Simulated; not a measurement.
# AgAu under pressure: fit and missing row

AgAu, R-3m, a = 2.880 Å, c = 14.034 Å. The structure is a Materials Project entry; whether it is the stable form wasn't checked. The program: PBEsol, PAW, 420 eV, Γ-centred 18×18×18 mesh on 2 atoms, Gaussian smearing 0.10 eV; no spin polarisation. Cell and atoms are relaxed at each pressure, and no other structure is tried, so the rows at high pressure may lie past a change of phase.

| V (Å³/atom) | P (GPa) |
| --- | --- |
| 13.487 | 60.01 |
| 14.639 | 29.96 |
| 15.497 | 14.99 |
| ? | 7.99 |
| 16.489 | 2.95 |
| 16.806 | 0.00 |
| 17.178 | -3.02 |

Question: Take V0 = 16.806 Å³/atom, fit the third-order Birch–Murnaghan form to the other rows, and predict the missing volume.

Answer: With the Eulerian strain f = ½[(V0/V)^(2/3) − 1] and y = P/[3f(1 + 2f)^(5/2)], the form is the line y = B0 + 1.5 B0 (B0′ − 4) f. Rows (f, y): 0.07899, 175.5; 0.04820, 164.6; 0.02777, 157.2; 0.00639, 149.1; -0.00724, 144.2. Means f = 0.03082, y = 158.12; Σ(Δf)² = 0.004677, ΣΔfΔy = 1.703; the slope is their ratio. y = 146.9 + 364.1 f GPa, so B0 = 146.9 GPa and B0′ = 4 + 2 × (364.1)/(3 × 146.9) = 5.65. P = 7.99 GPa is met at f = 0.01611 (y = 152.77), so V = V0 (1 + 2f)^(−3/2) = 16.025 Å³/atom. The run gave 16.026 Å³/atom, so the fit is 0.001 Å³/atom too low, within the rms miss on the fitted rows (0.001 Å³/atom).

Spin–orbit coupling is left out, which can shift energies with elements as heavy as these.

Run times: 7 of the runs behind this (inputs of 2 atoms) needed 67 to 98 s of wall time each (median 73 s), on one thread (processor not recorded). For example: PBEsol cell relaxation, 98 s. The program was a development build.
